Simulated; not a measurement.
# AlAs, space group P6_3mc: a calculation of the dielectric tensor and Born charges

Run with the program's Python interface.

`alas.py`:
```python
import dft as az
import numpy as np

XC = "lda"
K_SPACING = 0.36
SMEARING = "fixed"


def main() -> None:
    system = (
        az.Lattice.of([4.002394, 0.0, 0.0], [-2.001197, 3.466175, 0.0], [0.0, 0.0, 6.577805])
        .atom("Al", [1 / 3, 2 / 3, 0.000683])
        .atom("Al", [2 / 3, 1 / 3, 0.500683])
        .atom("As", [1 / 3, 2 / 3, 0.375317])
        .atom("As", [2 / 3, 1 / 3, 0.875317])
    )

    model = (
        system.calculation()
        .functional(XC)
        .pseudopotentials("paw")
        .kpoints(spacing=K_SPACING)
        .occupations(SMEARING)
        .dielectric()
    )
    res = model.run(threads=1, backend="cpu")
    response = res.dielectric
    eps = np.asarray(response.eps_inf)

    print("eps_inf")
    print(np.round(eps, 3) + 0.0)
    for site, z in zip(res.lattice.sites, response.zstar_e):
        print(f"{site.symbol:2s} Z* trace/3 = {np.trace(z) / 3:+.3f} e")
    print(f"charge neutrality missed by {response.zstar_sum_residual_pre_e:.4f} e before the sum rule")


if __name__ == "__main__":
    main()
```

`python alas.py` gives:
```text
DeckWarning: basis.ecutwfc = 420 eV, auto-derived from the records' recommended cutoffs: set by Al (normal level)
eps_inf
[[9.417 0.    0.   ]
 [0.    9.417 0.   ]
 [0.    0.    9.81 ]]
Al Z* trace/3 = +2.157 e
Al Z* trace/3 = +2.157 e
As Z* trace/3 = -2.157 e
As Z* trace/3 = -2.157 e
charge neutrality missed by 0.0110 e before the sum rule
```
(Warnings from the package without file and line.)

What to keep in mind:
- With fixed filling the reported Fermi level is the top filled level among the k-points of the SCF.
- Averages over directions belong to no single polarisation, least of all in layered crystals.
- Pressure is positive in compression.
- This cell is a computed structure, which may not be the phase found in nature.
- This is the electronic (clamped-ion) response; a semilocal gap that is too small tends to raise it. The typed mesh is that of the SCF; the response is solved on denser meshes that the run picks.
- It ran for 3.1 min on 1 thread of Arm Neoverse V1 (shared host), peak memory 0.84 GiB.

(Lines on the test bed's own set-up are left out of the output.)
